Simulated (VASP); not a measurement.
LaS:

```
CELL_PARAMETERS angstrom
0.00000 2.92700 2.92700
2.92700 0.00000 2.92700
2.92700 2.92700 0.00000
ATOMIC_POSITIONS crystal
La 0.00000 0.00000 0.00000
S 0.50000 0.50000 0.50000
```

```yaml
Program: VASP 6.6.1
Task: relaxation of cell and atoms
Functional: PBEsol
Potentials_or_basis: VASP PAW PBE potentials, release 64 (La, S)
Cutoff: 600 eV
k_mesh: 12 × 12 × 12
Occupations: gaussian, width 0.1 eV
Spin: no spin polarisation
```

At the start: pressure -2.2 GPa; volume 25.08 Å³/atom.

Task: Where does the relaxation end?

Result: Over 3 steps the energy falls by 4.5 meV/atom and the volume is 24.44 Å³/atom (-2.5 %); space group Fm-3m (No. 225, to 0.05 Å).

Step by step:
| step | energy change (eV) | largest force (eV/Å) | pressure (GPa) | volume (Å³) |
| --- | --- | --- | --- | --- |
| 1 | 0.0000 | 0.0000 | -2.21 | 50.15 |
| 2 | -0.0006 | 0.0000 | 2.36 | 47.68 |
| 3 | -0.0090 | 0.0000 | -0.02 | 48.87 |

Final structure:
```yaml
crystal:
  lattice:
    - [0.00000, 2.90191, 2.90191]
    - [2.90191, 0.00000, 2.90191]
    - [2.90191, 2.90191, 0.00000]
  atoms:
    - { symbol: La, position: [0.00000, 0.00000, 0.00000] }
    - { symbol: S, position: [0.50000, 0.50000, 0.50000] }
```

Caveat: the PAW data sets were made with another functional, which shifts forces and pressure a little.

The PBEsol cell relaxation behind this (2 atoms in its input) needed 70 s on one MPI rank of Intel Xeon 6975P-C (Granite Rapids). Command: `mpirun -np 1 vasp_std > vasp.out`. The host was shared with other jobs.
